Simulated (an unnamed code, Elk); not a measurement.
# Response properties of MgSe (Fm-3m)

Conventional cell: a = 5.451 Å, b = 5.451 Å, c = 5.451 Å, α = 90.00°, β = 90.00°, γ = 90.00°. Around Mg (atom 1) lie 6 Se at 2.73 Å. Se (atom 2) is surrounded by 6 Mg at 2.73 Å.

The unnamed code runs use the cell relaxed by PAW under their functional, Elk runs the cell as listed.

What are its gap and electron mass? (PBEsol, all-electron LAPW in the unnamed code, scalar-relativistic; a = 5.451 Å; k mesh 8×8×8, fixed occupations, basis error target 1 meV/atom)

Kohn-Sham band edges (the gap between refined extrema, the direct gap on the fine mesh): gap = 1.77 eV, least direct gap = 2.50 eV, electron conductivity mass = 0.283 mₑ, ε∞ without local fields (PAW) = 7.30.

How far does TB-mBJ open the gap? (TB-mBJ, all-electron APW+lo in Elk 11.2.3 with local patches, scalar-relativistic; a = 5.451 Å; k mesh 16×16×16, Fermi-Dirac smearing of 0.027 eV, RKmax 7.5; semilocal: PBEsol on 16×16×16)

Kohn-Sham gaps on a k mesh: semilocal gap = 1.78 eV, TB-mBJ gap = 2.89 eV, c = 1.22.

How stiff is it? (PBEsol, all-electron LAPW in the unnamed code, scalar-relativistic; a = 5.451 Å; k mesh 8×8×8, strains of ±0.003, fixed occupations, basis error target 0.5 meV/atom)

Elastic moduli (Hill averages, relaxed ions; θ_D from sound speeds over directions): B = 64.6 GPa, G = 44.3 GPa, C11 = 126 GPa, C44 = 43.0 GPa, ν = 0.221, θ_D = 391 K.

Caveats: no spin-orbit coupling on heavy atoms (band edges, TB-mBJ); semilocal gaps are low, and light masses and ε∞ follow the gap (band edges); an audit marked the listed cell as up to 0.3 per cent off later refinements (TB-mBJ); TB-mBJ has no energy functional, levels alone carry meaning (TB-mBJ).

Time and hardware: timed runs behind this (inputs of 2 atoms), wall time on one thread of Arm Neoverse V2 or Intel Xeon Platinum 8375C (Ice Lake). Of these: PBEsol band structure in the unnamed code (2 runs), 24 to 38 s each; PBEsol elastic-constant run in the unnamed code, 80 s. The times give a sense of scale, and aren't a controlled comparison. The hosts were shared with other jobs. The unnamed code was a development build.
